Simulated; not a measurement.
Ti₂Pd: 30 steps of 3.0 fs from 300 K

All numbers below come from an electronic-structure code, DFT, PBE, all-electron LAPW, scalar-relativistic.

Command: `dft run input.yaml --threads 2 --pin off --max-ram 6144MiB --backend cpu --events-out ev --progress --plain --runs-dir out` The run took 30 min on 2 threads of Arm Neoverse V1, with other jobs on the host, peak memory 0.97 GiB.

```yaml
crystal:
  lattice:
    - [-1.545, 1.545, 5.027]
    - [1.545, -1.545, 5.027]
    - [1.545, 1.545, -5.027]
  atoms:
    - { symbol: Ti, position: [0.34, 0.34, 0.0] }
    - { symbol: Ti, position: [0.66, 0.66, 0.0] }
    - { symbol: Pd, position: [0.0, 0.0, 0.0] }
kpoints:
  mp_grid: { grid: [6, 6, 8] }
scf:
  occupations: { method: fermi_dirac, width: 0.08 }
hamiltonian:
  xc: pbe
  pseudopotentials: { kind: all_electron, lapw: { basis_error: 0.001 } }
output:
  forces: true
  stress: true
md:
  timestep: 3.0
  n_steps: 30
  ensemble: nve
  temperature: 300
  initial_velocities: maxwell_boltzmann
  seed: 230270
```

Spin polarisation is left out, and whether a magnetic state lies lower isn't shown here.

The cell comes from COD entry 1522585, which wasn't checked; take it as a given geometry.

Each frame lists Cartesian positions (Å) and forces (eV/Å). Free energies count from the first step, -183774.6773 eV.

Step 0 (t = 0.0 fs): E = 0.0 meV, T = 300 K, conserved energy 0.0 meV

```
Ti    0.0000    0.0000    3.4184    -0.002  -0.002  -0.741
Ti    0.0000    0.0000    6.6356     0.002   0.002   0.741
Pd    0.0000    0.0000    0.0000     0.000   0.000   0.000
```

Step 1 (t = 3.0 fs): E = +5.0 meV, T = 281 K, conserved energy 0.0 meV

```
Ti    0.0041    0.0043    3.4183    -0.007  -0.054  -0.768
Ti    0.0082   -0.0073    6.6301    -0.046   0.067   0.798
Pd   -0.0055    0.0013    0.0025     0.053  -0.013  -0.030
```

Step 2 (t = 6.0 fs): E = +9.4 meV, T = 264 K, conserved energy +0.1 meV

```
Ti    0.0082    0.0085    3.4168    -0.012  -0.105  -0.773
Ti    0.0163   -0.0144    6.6259    -0.094   0.130   0.833
Pd   -0.0110    0.0027    0.0051     0.106  -0.026  -0.060
```

Step 3 (t = 9.0 fs): E = +13.0 meV, T = 250 K, conserved energy +0.1 meV

```
Ti    0.0123    0.0125    3.4139    -0.017  -0.153  -0.754
Ti    0.0243   -0.0213    6.6233    -0.141   0.193   0.845
Pd   -0.0164    0.0040    0.0075     0.158  -0.040  -0.091
```

Step 4 (t = 12.0 fs): E = +15.6 meV, T = 240 K, conserved energy +0.1 meV

```
Ti    0.0163    0.0162    3.4097    -0.022  -0.200  -0.713
Ti    0.0320   -0.0278    6.6222    -0.187   0.253   0.834
Pd   -0.0217    0.0052    0.0099     0.210  -0.053  -0.121
```

Step 5 (t = 15.0 fs): E = +17.1 meV, T = 234 K, conserved energy 0.0 meV

```
Ti    0.0203    0.0196    3.4041    -0.027  -0.244  -0.650
Ti    0.0393   -0.0339    6.6226    -0.232   0.311   0.801
Pd   -0.0268    0.0064    0.0122     0.259  -0.067  -0.151
```

Step 6 (t = 18.0 fs): E = +18.0 meV, T = 231 K, conserved energy 0.0 meV

```
Ti    0.0243    0.0225    3.3974    -0.031  -0.284  -0.567
Ti    0.0463   -0.0395    6.6245    -0.275   0.365   0.746
Pd   -0.0317    0.0076    0.0144     0.306  -0.080  -0.180
```

Step 7 (t = 21.0 fs): E = +18.4 meV, T = 229 K, conserved energy 0.0 meV

```
Ti    0.0281    0.0249    3.3897    -0.035  -0.322  -0.465
Ti    0.0527   -0.0443    6.6278    -0.315   0.415   0.672
Pd   -0.0364    0.0087    0.0165     0.350  -0.093  -0.206
```

Step 8 (t = 24.0 fs): E = +18.7 meV, T = 228 K, conserved energy 0.0 meV

```
Ti    0.0320    0.0268    3.3811    -0.039  -0.355  -0.349
Ti    0.0586   -0.0485    6.6322    -0.351   0.459   0.580
Pd   -0.0407    0.0098    0.0183     0.390  -0.105  -0.231
```

Step 9 (t = 27.0 fs): E = +19.4 meV, T = 225 K, conserved energy -0.1 meV

```
Ti    0.0357    0.0280    3.3719    -0.043  -0.382  -0.220
Ti    0.0638   -0.0517    6.6377    -0.383   0.497   0.473
Pd   -0.0448    0.0107    0.0200     0.426  -0.115  -0.253
```

Step 10 (t = 30.0 fs): E = +20.8 meV, T = 219 K, conserved energy -0.1 meV

```
Ti    0.0394    0.0284    3.3622    -0.048  -0.404  -0.082
Ti    0.0683   -0.0541    6.6441    -0.410   0.528   0.355
Pd   -0.0485    0.0115    0.0215     0.458  -0.124  -0.272
```

Step 11 (t = 33.0 fs): E = +23.2 meV, T = 210 K, conserved energy -0.1 meV

```
Ti    0.0430    0.0282    3.3525    -0.055  -0.418   0.061
Ti    0.0721   -0.0555    6.6511    -0.431   0.549   0.228
Pd   -0.0518    0.0123    0.0227     0.486  -0.131  -0.288
```

Step 12 (t = 36.0 fs): E = +26.4 meV, T = 198 K, conserved energy -0.1 meV

```
Ti    0.0465    0.0272    3.3428    -0.064  -0.424   0.204
Ti    0.0752   -0.0560    6.6585    -0.445   0.560   0.096
Pd   -0.0547    0.0129    0.0237     0.509  -0.136  -0.300
```

Step 13 (t = 39.0 fs): E = +30.5 meV, T = 182 K, conserved energy 0.0 meV

```
Ti    0.0499    0.0254    3.3335    -0.075  -0.420   0.345
Ti    0.0774   -0.0554    6.6661    -0.452   0.559  -0.036
Pd   -0.0572    0.0135    0.0245     0.527  -0.140  -0.309
```

Step 14 (t = 42.0 fs): E = +35.1 meV, T = 164 K, conserved energy 0.0 meV

```
Ti    0.0531    0.0229    3.3248    -0.088  -0.404   0.479
Ti    0.0787   -0.0538    6.6736    -0.452   0.546  -0.166
Pd   -0.0593    0.0139    0.0250     0.541  -0.142  -0.313
```

Step 15 (t = 45.0 fs): E = +39.9 meV, T = 146 K, conserved energy 0.0 meV

```
Ti    0.0562    0.0196    3.3171    -0.105  -0.378   0.601
Ti    0.0793   -0.0512    6.6808    -0.445   0.520  -0.288
Pd   -0.0610    0.0142    0.0252     0.550  -0.142  -0.313
```

Step 16 (t = 48.0 fs): E = +44.3 meV, T = 129 K, conserved energy 0.0 meV

```
Ti    0.0591    0.0157    3.3103    -0.125  -0.339   0.709
Ti    0.0791   -0.0476    6.6875    -0.431   0.480  -0.400
Pd   -0.0621    0.0144    0.0252     0.555  -0.140  -0.309
```

Step 17 (t = 51.0 fs): E = +47.9 meV, T = 115 K, conserved energy +0.1 meV

```
Ti    0.0618    0.0111    3.3049    -0.147  -0.289   0.799
Ti    0.0780   -0.0432    6.6935    -0.410   0.427  -0.497
Pd   -0.0629    0.0144    0.0250     0.557  -0.137  -0.302
```

Step 18 (t = 54.0 fs): E = +50.3 meV, T = 106 K, conserved energy +0.1 meV

```
Ti    0.0642    0.0060    3.3010    -0.173  -0.228   0.868
Ti    0.0763   -0.0380    6.6986    -0.383   0.362  -0.577
Pd   -0.0632    0.0144    0.0245     0.555  -0.134  -0.291
```

Step 19 (t = 57.0 fs): E = +51.0 meV, T = 103 K, conserved energy +0.1 meV

```
Ti    0.0663    0.0005    3.2986    -0.200  -0.158   0.914
Ti    0.0738   -0.0322    6.7026    -0.350   0.287  -0.636
Pd   -0.0630    0.0142    0.0238     0.550  -0.129  -0.278
```

Step 20 (t = 60.0 fs): E = +50.1 meV, T = 107 K, conserved energy +0.1 meV

```
Ti    0.0680   -0.0053    3.2978    -0.228  -0.082   0.936
Ti    0.0707   -0.0258    6.7055    -0.313   0.205  -0.674
Pd   -0.0624    0.0140    0.0228     0.542  -0.123  -0.262
```

Step 21 (t = 63.0 fs): E = +47.3 meV, T = 118 K, conserved energy +0.1 meV

```
Ti    0.0693   -0.0112    3.2988    -0.257  -0.001   0.933
Ti    0.0670   -0.0191    6.7071    -0.274   0.118  -0.689
Pd   -0.0613    0.0136    0.0216     0.530  -0.117  -0.244
```

Step 22 (t = 66.0 fs):

```
Ti    0.0701   -0.0171    3.3014
Ti    0.0629   -0.0122    6.7075
Pd   -0.0598    0.0132    0.0203
```

Step 23 (t = 69.0 fs): E = +37.1 meV, T = 157 K, conserved energy 0.0 meV

```
Ti    0.0705   -0.0229    3.3057    -0.310   0.162   0.853
Ti    0.0583   -0.0052    6.7067    -0.190  -0.057  -0.650
Pd   -0.0579    0.0126    0.0187     0.500  -0.104  -0.203
```

Step 24 (t = 72.0 fs): E = +30.4 meV, T = 183 K, conserved energy 0.0 meV

```
Ti    0.0702   -0.0284    3.3116    -0.332   0.238   0.778
Ti    0.0534    0.0017    6.7047    -0.149  -0.140  -0.597
Pd   -0.0556    0.0120    0.0170     0.481  -0.098  -0.181
```

Step 25 (t = 75.0 fs): E = +23.3 meV, T = 210 K, conserved energy 0.0 meV

```
Ti    0.0694   -0.0335    3.3188    -0.350   0.307   0.682
Ti    0.0482    0.0084    6.7016    -0.109  -0.216  -0.525
Pd   -0.0529    0.0113    0.0151     0.460  -0.091  -0.157
```

Step 26 (t = 78.0 fs): E = +16.4 meV, T = 237 K, conserved energy -0.1 meV

```
Ti    0.0679   -0.0380    3.3273    -0.363   0.367   0.569
Ti    0.0428    0.0146    6.6975    -0.072  -0.282  -0.436
Pd   -0.0498    0.0105    0.0131     0.435  -0.084  -0.133
```

Step 27 (t = 81.0 fs): E = +10.2 meV, T = 261 K, conserved energy -0.1 meV

```
Ti    0.0658   -0.0419    3.3368    -0.370   0.416   0.440
Ti    0.0372    0.0204    6.6927    -0.038  -0.339  -0.332
Pd   -0.0463    0.0097    0.0110     0.408  -0.078  -0.108
```

Step 28 (t = 84.0 fs): E = +5.1 meV, T = 280 K, conserved energy -0.1 meV

```
Ti    0.0630   -0.0450    3.3472    -0.371   0.455   0.301
Ti    0.0316    0.0255    6.6873    -0.007  -0.384  -0.219
Pd   -0.0426    0.0088    0.0088     0.378  -0.071  -0.083
```

Step 29 (t = 87.0 fs): E = +1.6 meV, T = 294 K, conserved energy -0.1 meV

```
Ti    0.0595   -0.0472    3.3580    -0.366   0.482   0.155
Ti    0.0260    0.0299    6.6814     0.021  -0.418  -0.098
Pd   -0.0385    0.0078    0.0065     0.345  -0.064  -0.057
```

Step 30 (t = 90.0 fs): E = -0.1 meV, T = 300 K, conserved energy -0.1 meV

```
Ti    0.0554   -0.0486    3.3692    -0.354   0.498   0.006
Ti    0.0204    0.0336    6.6754     0.045  -0.441   0.026
Pd   -0.0341    0.0068    0.0042     0.309  -0.057  -0.032
```

(1) Give the energy and forces of step 22.

(2) What is the mean temperature over the last 16 frames?

Answers

(1) E = +42.9 meV, T = 135 K, conserved energy +0.1 meV
```
Ti    0.0701   -0.0171    3.3014    -0.284   0.081   0.905
Ti    0.0629   -0.0122    6.7075    -0.232   0.030  -0.681
Pd   -0.0598    0.0132    0.0203     0.517  -0.111  -0.224
```

(2) 180 K; so short a run of so small a cell isn't equilibrated.
